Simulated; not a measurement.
Take a crystal in which Nb has been replaced by Mo on all its sites, with the cell rescaled by a rough guess (in some cases also distorted within its space group) and nothing relaxed:

```
Mo N
1.0
     0.00000    2.07885    2.07885
     2.07885    0.00000    2.07885
     2.07885    2.07885    0.00000
Mo N
1 1
Cartesian
  2.0788 2.0788 2.0788
  0.0000 0.0000 0.0000
```

The calculation used an electronic-structure code, DFT PBE, scalar-relativistic, plane waves, PAW.

Cutoff 420 eV; k points 18×18×18 on the computed 2-atom cell (Γ-centred); Gaussian smearing, width 0.10 eV; no spin polarisation.

Task: What pressure does the cell carry?

Result: The pressure is 54.5 GPa (positive in compression), so the cell would expand.

Task: Is it a metal on this mesh?

Result: Yes, a band crosses the Fermi level.

Task: What is its energy against the elements in their standard states?

Result: +0.177 eV/atom at this unrelaxed geometry, with the elements in the same functional.

Spin polarisation was left out, and a magnetic state may lie lower.

Timing: 3 timed runs behind this took 3.3 to 19 s of wall time each, on one thread (processor not recorded). Among them: PBE single point, 19 s. Launch command of the longest: `dft run input.yaml --threads 1 --pin off --max-ram 1331MiB --backend cpu --events-out ev --progress --plain --runs-dir out`. The program was a development build.
